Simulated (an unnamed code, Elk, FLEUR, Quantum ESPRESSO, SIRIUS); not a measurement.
TaN: 5 runs at one level of theory

```
CELL_PARAMETERS angstrom
0.00000 2.21132 2.21132
2.21132 0.00000 2.21132
2.21132 2.21132 0.00000
ATOMIC_POSITIONS crystal
Ta 0.50000 0.50000 0.50000
N 0.00000 0.00000 0.00000
```

The cell comes from a database or a generator and needn't be the stable form of this composition.

Alike in all runs: task equation of state; functional LDA; k mesh 10 × 10 × 10; occupations fermi-dirac, width 0.05 eV; no spin polarisation; no spin-orbit coupling. LDA stands for any of its common fits.

| program and potentials | plane-wave cutoff (eV) | notes | equilibrium volume (Å³/atom) | bulk modulus (GPa) |
| --- | --- | --- | --- | --- |
| FLEUR, all-electron, FLAPW | - | - | 10.27 | 373.6 |
| Quantum ESPRESSO, GBRV 1.5 LDA | 762 | - | 10.29 | 376.9 |
| SIRIUS, all-electron FP-LAPW, apw+lo standard | - | - | 10.27 | 376.5 |
| Elk, all-electron APW+lo, large basis | - | - | 10.27 | 373.0 |
| unnamed code, all-electron LAPW, scalar-relativistic | - | - | 10.27 | 373.6 |

The equilibrium volume spans 10.27 (FLEUR, all-electron, FLAPW) to 10.29 Å³/atom (Quantum ESPRESSO, GBRV 1.5 LDA), with all-electron results at 10.27. The bulk modulus spans 373.0 (Elk, all-electron APW+lo, large basis) to 376.9 GPa (Quantum ESPRESSO, GBRV 1.5 LDA), with all-electron results at 373.0 to 376.5.

Differences between rows come from potentials, basis sets and numerical settings, since the functional is the same but for its coding. Runs on potential files found faulty are left out.

Wall times with 2 atoms in the input: LDA equation of state in the unnamed code, 95 s on one thread, on Arm Neoverse V1 or Arm Neoverse V2. Time covers all that its run computed. The hosts were shared with other jobs. The unnamed code was a development build. Quantum ESPRESSO was version 7.5.
